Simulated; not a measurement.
**SnS under changes of volume**

One of the cells (24.863 Å³/atom); the others are scaled copies at fixed shape and fractional positions:

```
Sn S
1.0
     2.07400   -5.74000    0.00000
     2.07400    5.74000    0.00000
     0.00000    0.00000    4.17700
Sn S
2 2
Direct
  0.12000 0.88000 0.75000
  0.88000 0.12000 0.25000
  0.34900 0.65100 0.75000
  0.65100 0.34900 0.25000
```

Measurements of this composition are mostly on another form, of space group No. 62.

* Program: an electronic-structure code
* Functional: rPW86-PBE
* Dispersion: rVV10
* Potentials or basis: built-in PAW
* Cutoff: 420 eV (not typed: the program's choice for these potentials)
* k mesh: 7 × 7 × 7
* Occupations: fermi-dirac, width 0.05 eV
* Spin: no spin polarisation

```tsv
volume (Å³/atom)	energy over the lowest point (meV/atom)	pressure (GPa)	gap on the mesh (eV)	largest force (eV/Å)
23.371	17.36	4.0	0.66	0.308
23.869	7.35	2.5	0.74	0.223
24.366	1.71	1.2	0.81	0.198
24.863	0.00	0.0	0.88	0.303
25.360	1.83	-1.1	0.94	0.400
25.858	?	?	?	?
26.355	14.76	-3.0	1.03	0.576
```

Task: What does the run at 25.858 Å³/atom give?

Result: Energy over the lowest point 6.86 meV/atom; pressure -2.1 GPa; gap on the mesh 0.99 eV; largest force 0.491 eV/Å.

Worked out: A Birch-Murnaghan fit of order 3 (a polynomial in V^(-2/3)) to the other rows has its minimum at 24.85 Å³/atom with B0 = V·E''(V) = 57 GPa and B' = 4.2 at fixed shape and positions, which overstates the stiffness. It gives 6.86 meV/atom at 25.858 Å³/atom, against the run's 6.86, and -dE/dV = -2.1 GPa, against -2.1. A parabola through the other rows of the gap, of slope 2.45 eV per unit of ln V there, gives 0.99 eV, against the run's 0.99.

Energies are extrapolated to zero smearing.

Caveats: odd divisions of the mesh miss points on the zone boundary, where band edges often lie, so the gap on the mesh can be too wide; spin-orbit coupling is left out, which moves the levels of the heavy elements; the cell was measured hot, at 905 K; the PAW data sets come from PBE, with cores solved anew for the run's functional, which leaves a small shift of forces and pressure.

A mesh can miss the band edges.

Cost: 7 timed runs behind this (inputs of 4 atoms) needed 6.8 to 10 s of wall time each (median 7.1 s), on 2 threads of Arm Neoverse V1. Launch command: `dft run input.yaml --threads 2 --pin off --max-ram 5120MiB --backend cpu --events-out ev --progress --plain --runs-dir out`. The hosts were shared with other jobs. The program was a development build.
